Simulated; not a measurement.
WSe2 (P-3m1) from a database structure at its r2SCAN+rVV10 geometry, run at 4 levels of theory. Calculated for a static, non-magnetic cell.

The LDA input:
```yaml
crystal:
  lattice:
    - [3.2996318046, 0.0, 0.0]
    - [-1.6498159023, 2.8575649659, 0.0]
    - [0.0, 0.0, 13.149585336]
  atoms:
    - { symbol: W, position: [0.6666666667, 0.3333333333, 0.2501999111] }
    - { symbol: W, position: [0.3333333333, 0.6666666667, 0.7498000889] }
    - { symbol: Se, position: [0.3333333333, 0.6666666667, 0.3768527017] }
    - { symbol: Se, position: [0.6666666667, 0.3333333333, 0.8764523353] }
    - { symbol: Se, position: [0.3333333333, 0.6666666667, 0.1235476647] }
    - { symbol: Se, position: [0.6666666667, 0.3333333333, 0.6231472983] }
kpoints:
  mp_grid: { grid: [12, 12, 2] }
  band_path:
    path:
      - [0.0, 0.0, 0.0]
      - [0.5, 0.0, 0.0]
      - [0.3333333333, 0.3333333333, 0.0]
      - [0.0, 0.0, 0.5]
      - [0.5, 0.0, 0.5]
      - [0.3333333333, 0.3333333333, 0.5]
      - [0.179687, 0.179688, 0.0]
    npoints: 1
hamiltonian:
  xc: lda
scf:
  occupations: { method: fixed }
  n_extra_bands: 5
output:
  forces: true
  stress: true
  eigenvalues: true
```

Main results, then, where recorded, the levels near the gap in eV from the Fermi energy (columns number the bands from 0), one row a point of the path (Γ, M, K, A, L, H, K–Γ (0.46)):
```
Crystal: 6 atoms, lattice volume = 123.986 Å³
Symmetry: 12 space group operations
Space group: P-3m1 (ITA 164)
```
```
Basis set: ecut = 420 eV, 2479 PW (Γ)
Bands: 51, of which v1, the nominal top of the filled ones, is band 46 counted from 1 (45 counted from 0)
k-points: 38 of 288
Free energy (F): -41796.307519 eV
Fermi energy:    12.257840 eV
--- Forces (eV/Å), atoms counted from 1 ---
  atom   1  W       0.00000      0.00000    -0.00088
  atom   2  W       0.00000      0.00000      0.00088
  atom   3  Se      0.00000      0.00000    -0.26782
  atom   4  Se      0.00000      0.00000    -0.26653
  atom   5  Se      0.00000      0.00000      0.26653
  atom   6  Se      0.00000      0.00000      0.26782
--- Stress (GPa, compression-positive) ---
       -4.525989       0.000000       0.000000
        0.000000      -4.525989       0.000000
        0.000000       0.000000      -3.376436
  P = ⅓ Tr σ = -4.1428 GPa (-41.428 kbar)
```
```tsv
band_43	band_44	band_45	band_46	band_47	band_48
-1.112	-1.048	0.000	2.634	2.634	2.675
-1.320	-1.230	-1.116	2.066	2.101	2.285
-2.510	-0.429	-0.215	1.265	1.265	1.948
-1.546	-0.221	-0.215	2.642	2.642	2.642
-1.279	-1.219	-1.217	2.082	2.082	2.461
-2.653	-0.336	-0.335	1.265	1.265	2.438
-1.545	-1.104	-1.073	0.965	1.833	2.039
```

The LDA gap is indirect, 0.96 eV (Γ to K–Γ (0.46 of the way from K)), below the direct gap of 1.48 eV at K.

Task: In the first input these blocks are replaced (the band path and keys that only write files left aside):
```yaml
kpoints:
  mp_grid: { grid: [6, 6, 2] }
hamiltonian:
  xc: r2scanh
```
What comes out?

Result:
```
Basis set: ecut = 500 eV, 3107 PW (Γ)
Bands: 51, of which v1, the nominal top of the filled ones, is band 46 counted from 1 (45 counted from 0)
k-points: 14 of 72
hybrid outer 1: dexx = +1.537e-3 eV, tail = 3.05e-6 eV
hybrid outer 2: dexx = +3.467e-8 eV, tail = 1.32e-8 eV, Δε = 1.97e-4 eV, ΔF = 9.39e-4 eV/Å
Free energy (F): -42706.278600 eV
Fermi energy:    12.183765 eV
--- Forces (eV/Å), atoms counted from 1 ---
  atom   1  W       0.00000      0.00000    -0.00094
  atom   2  W       0.00000      0.00000      0.00094
  atom   3  Se      0.00000      0.00000    -0.19117
  atom   4  Se      0.00000      0.00000    -0.18727
  atom   5  Se      0.00000      0.00000      0.18727
  atom   6  Se      0.00000      0.00000      0.19117
--- Stress (GPa, compression-positive) ---
       -0.003282       0.000000       0.000000
        0.000000      -0.003282       0.000000
        0.000000       0.000000      -0.103321
  P = ⅓ Tr σ = -0.0366 GPa (-0.366 kbar)
```
```tsv
band_43	band_44	band_45	band_46	band_47	band_48
-1.364	-1.106	0.000	3.285	3.285	3.329
-1.553	-1.409	-1.362	2.727	2.766	2.977
-2.855	-0.441	-0.223	1.808	1.808	2.665
-1.730	-0.266	-0.260	3.291	3.291	3.292
-1.467	-1.467	-1.465	2.744	2.745	3.146
-2.998	-0.344	-0.342	1.808	1.808	3.165
-1.811	-1.235	-1.205	1.578	2.454	2.735
```
The r2SCANh gap is indirect, 1.58 eV (Γ to K–Γ (0.46 of the way from K)), below the direct gap of 2.03 eV at K. The mean stress, 0.0 GPa, is small, and the program warns that its thresholds are loose for a hybrid's stress.

Task: Another run on the same cell gave
```
Basis set: ecut = 420 eV, 2479 PW (Γ)
Bands: 51, of which v1, the nominal top of the filled ones, is band 46 counted from 1 (45 counted from 0)
k-points: 14 of 72
hybrid outer 1: dexx = +1.274e-3 eV, tail = 3.03e-6 eV
hybrid outer 2: dexx = +1.748e-8 eV, tail = 5.01e-9 eV, Δε = 2.13e-4 eV, ΔF = 1.29e-3 eV/Å
Free energy (F): -42650.079659 eV
Fermi energy:    12.383849 eV
--- Forces (eV/Å), atoms counted from 1 ---
  atom   1  W       0.00000      0.00000    -0.00093
  atom   2  W       0.00000      0.00000      0.00093
  atom   3  Se      0.00000      0.00000      0.11082
  atom   4  Se      0.00000      0.00000      0.11394
  atom   5  Se      0.00000      0.00000    -0.11394
  atom   6  Se      0.00000      0.00000    -0.11082
--- Stress (GPa, compression-positive) ---
        1.457686       0.000000       0.000000
        0.000000       1.457686       0.000000
        0.000000       0.000000       2.940763
  P = ⅓ Tr σ = 1.9520 GPa (19.520 kbar)
```
```tsv
band_43	band_44	band_45	band_46	band_47	band_48
-1.241	-1.076	0.000	3.067	3.067	3.110
-1.435	-1.333	-1.230	2.520	2.556	2.764
-2.681	-0.424	-0.205	1.645	1.645	2.427
-1.620	-0.244	-0.238	3.075	3.075	3.075
-1.390	-1.334	-1.331	2.536	2.536	2.936
-2.823	-0.327	-0.326	1.645	1.645	2.919
-1.680	-1.168	-1.137	1.382	2.253	2.518
```
Which level of theory and mesh gave it?

Result: It is DDH-PBE0, judged by the exchange loop and the size of the gap (a near hybrid could fit too), on 6×6×2; the blocks that differ from the first input, but for the band path:
```yaml
crystal:
  host: atoms
kpoints:
  mp_grid: { grid: [6, 6, 2] }
hamiltonian:
  xc:
    exchange: pbe
    correlation: pbe
    exx: { coeff: inverse_dielectric }
```
With DDH-PBE0 the valence top lies at Γ and the conduction bottom at K–Γ (0.46 of the way from K), 1.38 eV higher; the smallest vertical gap, at K, is 1.85 eV. The mean pressure at these positions is +2.0 GPa, compression counted positive. (The program warns that its thresholds are loose for a hybrid's stress.)

PBE0. Against the first input these blocks differ (the band path and keys that only write files left aside):
```yaml
kpoints:
  mp_grid: { grid: [6, 6, 2] }
hamiltonian:
  xc: pbe0
```

```
Basis set: ecut = 420 eV, 2479 PW (Γ)
Bands: 51, of which v1, the nominal top of the filled ones, is band 46 counted from 1 (45 counted from 0)
k-points: 14 of 72
hybrid outer 1: dexx = +3.436e-2 eV, tail = 2.79e-4 eV
hybrid outer 2: dexx = +2.206e-5 eV, tail = 1.96e-7 eV, Δε = 3.38e-3 eV, ΔF = 8.75e-3 eV/Å
hybrid outer 3: dexx = +1.978e-9 eV, tail = 1.15e-9 eV, Δε = 7.42e-5 eV, ΔF = 1.25e-4 eV/Å
Free energy (F): -42651.979061 eV
Fermi energy:    11.938060 eV
--- Forces (eV/Å), atoms counted from 1 ---
  atom   1  W       0.00000      0.00000    -0.00091
  atom   2  W       0.00000      0.00000      0.00091
  atom   3  Se      0.00000      0.00000    -0.22893
  atom   4  Se      0.00000      0.00000    -0.22574
  atom   5  Se      0.00000      0.00000      0.22574
  atom   6  Se      0.00000      0.00000      0.22893
--- Stress (GPa, compression-positive) ---
       -1.291669       0.000000       0.000000
        0.000000      -1.291669       0.000000
        0.000000       0.000000      -0.106137
  P = ⅓ Tr σ = -0.8965 GPa (-8.965 kbar)
```
```tsv
band_43	band_44	band_45	band_46	band_47	band_48
-1.426	-1.179	0.000	3.969	3.969	4.015
-1.613	-1.499	-1.396	3.404	3.446	3.662
-2.969	-0.440	-0.202	2.393	2.393	3.290
-1.762	-0.282	-0.275	3.975	3.975	3.976
-1.564	-1.505	-1.502	3.423	3.423	3.850
-3.120	-0.334	-0.332	2.393	2.393	3.819
-1.889	-1.298	-1.263	2.152	3.095	3.402
```

The PBE0 gap is indirect, 2.15 eV (Γ to K–Γ (0.46 of the way from K)), below the direct gap of 2.59 eV at K. The mean pressure at these positions is -0.9 GPa, compression counted positive. (The program warns that its thresholds are loose for a hybrid's stress.)

The hybrids run on coarser meshes, which limits their stresses and small splittings of levels.

Totals of different functionals can't be compared.

Spin-orbit coupling is left out, which matters wherever the heavy atoms make up the band edges.

The meshes of the hybrids are coarse, so their gaps aren't converged to the digits shown.

Run times: 8 timed runs behind this (inputs of 6 atoms) took 3.8 s to 3.4 min of wall time each (median 1.8 min), on 4 threads of Arm Neoverse V2. For example: LDA single point, 3.8 s; PBE band structure, 5.5 s; r2SCAN+rVV10 relaxation, 46 s; PBE0 single point, 1.9 min; r2SCANh single point, 2.2 min. Launch command: `dft run input.yaml --threads 4 --pin off --max-ram 5529MiB --backend cpu --events-out ev --progress --plain --runs-dir out`. Each time covers all that its run computed. The machines were shared, so the times are rough. The program was a development build.
